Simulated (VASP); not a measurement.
CuPd: relaxation of cell and atoms with PBE+D3(BJ)

Crystal: CuPd.

```xyz
2
Lattice="2.9804 0.0000 0.0000 0.0000 2.9804 0.0000 0.0000 0.0000 2.9804" Properties=species:S:1:pos:R:3 pbc="T T T"
Cu    0.0000    0.0000    0.0000
Pd    1.4902    1.4902    1.4902
```

The cell comes from a database or a generator and needn't be the stable form of this composition.

- Program: VASP 6.6.1
- Task: relaxation of cell and atoms
- Functional: PBE
- Dispersion: D3(BJ)
- Potentials or basis: VASP PAW PBE potentials, release 64 (Cu, Pd)
- Cutoff: 600 eV
- k mesh: 18 × 18 × 18
- Occupations: gaussian, width 0.1 eV
- Spin: no spin polarisation
- Dipole correction: no
- Further INCAR settings: ALGO = Fast; EDIFF = 1e-07; IBRION = 2; EDIFFG = -0.01; NSW = 100; ISIF = 3

| Quantity | Value |
| --- | --- |
| Relaxed volume | 13.08 Å³/atom |
| Relaxed cell | a = 2.969 Å, b = 2.969 Å, c = 2.969 Å, α = 90.00°, β = 90.00°, γ = 90.00° |
| Space group after relaxing (to 0.05 Å) | Pm-3m (No. 221) |
| Energy gained by relaxing | 1.0 meV/atom |
| Ionic steps | 3 |
| Pressure after relaxing | 0.0 GPa |
| Band gap on the k mesh | none (metal or under the smearing width) |
| Dispersion energy per atom | -0.632 eV |

The path:
```csv
step,energy change (eV),largest force (eV/Å),pressure (GPa),volume (Å³)
1,0.0000,0.0000,-2.01,26.47
2,0.0003,0.0000,2.34,25.84
3,-0.0020,0.0000,0.04,26.17
```

Final structure:
```yaml
crystal:
  lattice:
    - [2.96878, 0.00000, 0.00000]
    - [0.00000, 2.96878, 0.00000]
    - [0.00000, 0.00000, 2.96878]
  atoms:
    - { symbol: Cu, position: [0.00000, 0.00000, 0.00000] }
    - { symbol: Pd, position: [0.50000, 0.50000, 0.50000] }
```

Levels at points of the mesh, in eV from the Fermi level:
```tsv
k point	band 9	band 10	band 11	band 12	band 13	band 14
(0.00, 0.00, 0.00)	-0.10	-0.10	-0.10	9.09	9.09	9.09
(0.50, 0.00, 0.00)	-1.61	-1.01	-0.59	1.18	14.74	16.20
(0.50, 0.50, 0.00)	0.05	0.05	0.87	0.87	6.96	7.07
(0.50, 0.50, 0.50)	-0.17	-0.17	6.56	8.06	8.06	8.06
```

Wall time 64 s on 1 thread of Intel(R) Xeon(R) 6975P-C (Granite Rapids), with other jobs on the host, peak memory 0.25 GiB.

Caveat: pairwise dispersion overbinds metals, which lowers pressure and volume.
